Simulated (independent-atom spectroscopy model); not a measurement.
# Ni₃Sn: microprobe k-ratios

Material: Ni₃Sn, density 9.155 g/cm³ (from a cell in the Crystallography Open Database). Simulated microprobe data: single-scattering Monte Carlo (8000 tracks, Dirac elastic cross sections, Joy-Luo stopping), k-ratios against notional pure-element standards, absorption on the way out, no fluorescence or Coster-Kronig feeding. H to Be give no line.

Beam 25 keV at normal incidence, take-off angle 40°.

```
 line  mass share (%)  k-ratio  k / mass fraction  escaping fraction  mean depth (nm)
Ni Kα            59.7    0.601               1.01               0.92              370
Sn Lα            40.3    0.362               0.90               0.77              420
```

Run: 0.65 s of CPU time on 1 thread of Intel(R) Xeon(R) Processor @ 2.60GHz (shared host), peak memory 0.87 GiB. The time includes the standards where they had not yet been cached.
